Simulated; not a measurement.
ZrO$_{2}$: random displacements

The calculation used an electronic-structure code, DFT r2SCAN, scalar-relativistic, plane waves, PAW. Settings: plane waves to 500 eV, k-mesh 6×6×8 (Γ-centred), Gaussian smearing 0.05 eV. No spin polarisation. Energies are free energies at this smearing, counted from the undisturbed cell; pressure is positive in compression.

The starting cell (as given, not relaxed at this level; this rutile-type form isn't the usual structure):

```
CELL_PARAMETERS angstrom
4.86771 0.00000 0.00000
0.00000 4.86771 0.00000
0.00000 0.00000 3.25880
ATOMIC_POSITIONS crystal
Zr 0.00000 0.00000 0.00000
Zr 0.50000 0.50000 0.50000
O 0.69440 0.30560 0.00000
O 0.19440 0.19440 0.50000
O 0.80560 0.80560 0.50000
O 0.30560 0.69440 0.00000
```

The atoms are displaced (Å, in the unstrained cell):

```tsv
atom	ux	uy	uz
Zr1	0.005	0.383	0.162
Zr2	0.028	-0.524	-0.322
O3	0.450	0.126	-0.101
O4	-0.177	0.111	-0.122
O5	-0.187	0.205	0.156
O6	-0.118	-0.301	0.228
```

Strain (Voigt, engineering shear): (0.0050, 0.0050, -0.0067, 0.0162, 0.0119, -0.0047).

Q: What are the energy change, the stress and the forces?

A: ΔE = 1325.9 meV/atom; stress (xx, yy, zz, yz, xz, xy; compression positive) (43.63, 18.59, 39.23, 9.61, 11.86, -6.99) GPa; gap on the mesh 2.12 eV.
| atom | Fx (eV/Å) | Fy | Fz |
| --- | --- | --- | --- |
| Zr1 | 1.63 | -19.09 | -6.63 |
| Zr2 | 1.09 | 7.19 | 2.28 |
| O3 | -9.35 | 9.66 | -2.78 |
| O4 | 4.90 | 1.86 | 9.21 |
| O5 | -0.06 | 1.22 | -1.34 |
| O6 | 1.78 | -0.83 | -0.75 |

Cost: 1 run of about 1.4 core-minutes, on Arm Neoverse V1 (shared hosts).